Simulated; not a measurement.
The system is CrAgS2.

```xyz
4
Lattice="1.7487 1.0096 6.8270 -1.7487 1.0096 6.8270 0.0000 -2.0192 6.8270" Properties=species:S:1:pos:R:3 pbc="T T T"
Ag    0.0000    0.0000   17.2860
Cr    0.0000    0.0000    0.0000
S     0.0000    0.0000    5.4459
S     0.0000    0.0000   14.9245
```

Base run:

- Program: an electronic-structure code
- Functional: LDA
- Potentials or basis: all-electron LAPW, scalar-relativistic
- Cutoff: 266 eV (chosen from the basis error)
- Basis error allowed: 0.002 eV/atom
- k mesh: 9 × 9 × 9
- Occupations: fermi-dirac, width 0.05 eV
- Spin: collinear spin, ferromagnetic start
- Starting moments: [0.0, 3.0, 0.0, 0.0] μB

Its results: band gap on the k mesh 0.44 eV, indirect (least direct gap 0.65 eV); pressure -7.1 GPa; net moment 3.00 μB per cell; site moments Ag +0.02; Cr +2.88; S -0.01, -0.05 μB; largest force 0.636 eV/Å.

Task: The run is repeated on the same cell with these changes: functional from LDA to r2SCAN. What comes out?

Result: Band gap on the k mesh 1.24 eV, indirect (least direct gap 1.51 eV); pressure 0.8 GPa; net moment 3.00 μB per cell; site moments Ag +0.01; Cr +2.99; S -0.03, -0.06 μB; largest force 0.409 eV/Å.

r2SCAN gives the wider gap, since meta-GGAs in the generalised Kohn-Sham scheme recover part of the derivative discontinuity.

Caveats: a cell with one magnetic atom can't hold antiferromagnetic order, which such compounds often take.

A k mesh can miss the band edges.

Wall times with 4 atoms in the input: LDA band structure, 3.7 min; r2SCAN band structure, 4.8 min. They ran on 4 threads of AMD EPYC 7571. Launch command: `dft run input.yaml --threads 4 --pin off --max-ram 12288MiB --backend cpu --events-out ev --progress --plain --runs-dir out`. This isn't a like-for-like benchmark. The hosts were shared, so the times are rough. The program was a development build.
